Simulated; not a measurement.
A 3-atom cell of ZrO2 started from a crystallographic database, relaxed with r2SCAN: the symmetry is Fm-3m (No. 225, cubic); conventional cell a = 5.089 Å, 10.99 Å³ an atom. Zr has 8 O at 2.20 Å; O has 4 Zr at 2.20 Å. One-shot G0W0@PBE in a PAW code on a 4×4×4 mesh (contour deformation, no spin-orbit coupling), from a PBE gap of 3.361 eV over the mesh points (the G0W0 gap is indirect on the mesh); the number N of bands summed and the screening cutoff rise together. No spin polarisation and no zero-point or thermal motion.

| N | cutoff (eV) | 1000/N | G0W0 gap (eV) |
| --- | --- | --- | --- |
| 65 | 80 | 15.385 | 4.639 |
| 135 | 140 | 7.407 | 4.741 |

**Question.** Lay a straight line in 1000/N through these rows.

**Answer.** The slope is -0.0128 eV per unit of 1000/N and the intercept 4.836 eV.

**Question.** Predict the gap at N = 239 (210 eV).

**Answer.** 4.836 + (-0.0128) × 4.184 = 4.782 eV; the run gives 4.846 eV, +0.064 eV from the line.

**Question.** With that run's result added, what limit do the last two rows suggest?

**Answer.** Their slope is (4.846 − 4.741)/(4.184 − 7.407) = -0.0326, which meets 1/N = 0 at 4.98 eV, against 4.836 eV from the first line. The slope steepens, so 1/N isn't yet asymptotic and the true limit probably lies higher still; the k mesh isn't extrapolated.

Time and hardware: 3 timed runs behind this (inputs of 3 atoms) took 2.5 to 20 s of wall time each, on 2 threads of Arm Neoverse V2. Launch command: `dft run input.yaml --threads 2 --pin off --max-ram 3686MiB --backend cpu --events-out ev --progress --plain --runs-dir out`. The hosts were shared, so the times are rough. The program was a development build.
